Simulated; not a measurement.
CuI, DFT, LDA, all-electron LAPW, scalar-relativistic, run on 1 thread of Arm Neoverse V2 on a shared host.

Structure from Materials Project entry mp-1007922 (possibly hypothetical), not relaxed further. The listed cell was then made from it by scaling, straining or moving an atom.

Command: `dft run input.yaml --threads 1 --pin off --max-ram 6144MiB --backend cpu --events-out ev --progress --plain --runs-dir out`

```yaml
crystal:
  lattice:
    - [3.6960567263, -3.6737546941, 0.0002208122]
    - [3.7702784537, 3.7484180459, 0.0744425396]
    - [0.0430699767, 0.0430699767, 4.30699767]
  atoms:
    - { symbol: Cu, position: [0.42043883, 0.57956117, 0.75] }
    - { symbol: Cu, position: [0.57956117, 0.42043883, 0.25] }
    - { symbol: I, position: [0.77004268, 0.22995732, 0.75] }
    - { symbol: I, position: [0.22995732, 0.77004268, 0.25] }
kpoints:
  mp_grid: { grid: [5, 5, 6] }
  band_path:
    path:
      - [0.0, 0.0, 0.0]
      - [0.5, 0.0, 0.0]
      - [0.0, 0.0, 0.5]
      - [0.0, 0.0, 0.0]
      - [0.0, -0.5, 0.0]
      - [-0.5, -0.5, -0.5]
      - [0.0, 0.0, 0.0]
      - [0.0, -0.5, -0.5]
      - [-0.5, -0.5, 0.0]
    npoints: 5
scf:
  occupations: { method: fermi_dirac, width: 0.02 }
hamiltonian:
  xc: lda
  pseudopotentials: { kind: all_electron, lapw: { basis_error: 0.0005 } }
output:
  forces: true
  stress: true
  eigenvalues: true
```

Q: How large is the problem that the program sets up?

A: 76 irreducible k-points, 1827 plane waves at Γ, 53 bands.

Q: About how long does it take, and how much memory does it use?

A: 3.1 min of wall time for 10 SCF iterations, with a peak of 1.2 GiB. Times on shared machines scatter by tens of per cent.
